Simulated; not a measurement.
# TiS2: squeezing one contact

An exercise on one series of results from a longer session: the logs are not shown, and one member is left open.

Program: an electronic-structure code. Level of theory: DFT, r2SCAN, PAW with the program's default frozen-core files, scalar-relativistic. These are calculated values, not measurements.

3 further runs of the same task are left out: 3 that didn't finish.

## The starting structure

The structure is trigonal, space group P-3m1 (No. 164). The conventional cell has a = 3.412 Å, b = 3.412 Å, c = 5.695 Å, α = 90.00°, β = 90.00°, γ = 120.00°. Ti (site symmetry -3m) has 6 S at 2.43 Å as nearest neighbours. S (site symmetry 3m) is surrounded by 3 Ti at 2.43 Å.

Coordinates:

```cif
data_structure
_symmetry_space_group_name_H-M 'P-3m1'
_symmetry_Int_Tables_number 164
_cell_length_a 3.4120
_cell_length_b 3.4120
_cell_length_c 5.6950
_cell_angle_alpha 90.000
_cell_angle_beta 90.000
_cell_angle_gamma 120.000
_cell_volume 57.42
loop_
_atom_site_label
_atom_site_type_symbol
_atom_site_symmetry_multiplicity
_atom_site_Wyckoff_symbol
_atom_site_fract_x
_atom_site_fract_y
_atom_site_fract_z
_atom_site_occupancy
Ti1 Ti 1 a 0.00000 0.00000 0.00000 1
S1 S 2 d 0.33333 0.66667 0.25000 1
```

The file gives the conventional cell by its symmetry; the runs use the cell typed in the input.

Atoms are numbered in the order of the input: Ti1, S2, S3.

The first run:

Contents of input.yaml:

```yaml
crystal:
  lattice:
    - [3.412, 0.0, 0.0]
    - [-1.706, 2.9548786777, 0.0]
    - [0.0, 0.0, 5.695]
  atoms:
    - { symbol: Ti, position: [0.0, 0.0, 0.0] }
    - { symbol: S, position: [0.3333333333, 0.6666666667, 0.25] }
    - { symbol: S, position: [0.6666666667, 0.3333333333, 0.75] }
kpoints:
  mp_grid: { grid: [10, 10, 6] }
scf:
  occupations: { method: fermi_dirac, width: 0.05 }
hamiltonian:
  xc: r2scan
  pseudopotentials: { kind: paw }
output:
  forces: true
  stress: true
  eigenvalues: true
  efg: { contact_densities: true }
  populations: true
```

Run with:

```sh
$ dft run input.yaml --threads 1 --pin off --max-ram 3072MiB --backend cpu --events-out ev --progress --plain --runs-dir out
```

Among the steps run: Shortest bond scaled by 1, PAW; Shortest bond scaled by 1.1, PAW; Shortest bond scaled by 0.94, PAW; Shortest bond scaled by 0.88, PAW; Shortest bond scaled by 0.82, PAW; Shortest bond scaled by 0.82, PAW (cutoff 600 eV).

One table of the session follows, with a row left open; its other results are not shown here.

| method | length (Å) | F from the given length (eV/cell) | force along the bond (eV/Å) | pressure (GPa) | largest force (eV/Å) |
| --- | --- | --- | --- | --- | --- |
| PAW | 1.993 | 0.955 | 6.495 | 11.23 | 6.842 |
| PAW | 2.139 | ? | ? | ? | ? |
| PAW | 2.285 | 0.046 | 0.851 | 1.70 | 1.128 |
| PAW | 2.431 | 0.000 | -0.092 | -0.20 | 0.315 |
| PAW | 2.674 | 0.131 | -0.981 | -1.24 | 1.498 |
| PAW (cutoff 600 eV) | 1.993 | – | 6.494 | 11.23 | 6.841 |

Q: Estimate the row for PAW, 2.139 from the others.

The run gave: F from the given length (eV/cell): 0.299; force along the bond (eV/Å): 2.842; pressure (GPa): 5.21; largest force (eV/Å): 3.167.

Cost: 6 timed runs behind this (inputs of 3 atoms) took 13 to 48 s of wall time each (median 44 s), on one thread of Arm Neoverse V2. The hosts were shared, and the program was a development build.
